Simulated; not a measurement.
## Nuclear-site quantities of ScCu as the cell is scaled

```
Sc Cu
1.0
     3.24087    0.00000    0.00000
     0.00000    3.24087    0.00000
     0.00000    0.00000    3.24087
Sc Cu
1 1
Cartesian
  1.6204 1.6204 1.6204
  0.0000 0.0000 0.0000
```

Atoms are numbered in the order listed.

Conventional cell: a = 3.241 Å, b = 3.241 Å, c = 3.241 Å, α = 90.00°, β = 90.00°, γ = 90.00°. Around Sc (atom 1) lie 8 Cu at 2.81 Å. Cu (atom 2) has 8 Sc at 2.81 Å as nearest neighbours.

Structure from Materials Project entry mp-1169 (possibly hypothetical), not relaxed further.

Theory: DFT, r2SCAN, all-electron PAW with datasets made for the crystal, scalar-relativistic.

Sampling and basis: a Γ-centred 13×13×13 k mesh, Fermi–Dirac smearing of 0.05 eV, cutoff 240 eV (chosen by the program for this cell), no spin polarisation.

The contact density is the mean electron density over the nuclear volume; its changes follow the s electrons' response to bonding and compression. Changes below are taken from the unscaled cell, where it is 48530.7 e/Å³ at Sc1, 147424 e/Å³ at Cu2.

| V/V(cell) | P (GPa) | Δρ(0) Sc1 (e/Å³) | Δρ(0) Cu2 (e/Å³) |
| --- | --- | --- | --- |
| 0.9600 | 3.9 | ? | ? |
| 1.0000 | -0.3 | 0.00 | 0.00 |
| 1.0400 | -3.7 | -0.31 | ? |

Question: Give the missing entry: row "1.0400", column "Δρ(0) Cu2 (e/Å³)".

Answer: -1.76.

Question: What belongs in the row "0.9600", column "Δρ(0) Cu2 (e/Å³)"?

Answer: 1.89.

Question: What belongs in the row "0.9600", column "Δρ(0) Sc1 (e/Å³)"?

Answer: 0.34.

The datasets are made afresh for each cell, so very small changes are uncertain.

Time and hardware: 3 timed runs behind this (inputs of 2 atoms) took 18 to 25 s of wall time each, on one thread (processor not recorded). The program was a development build.
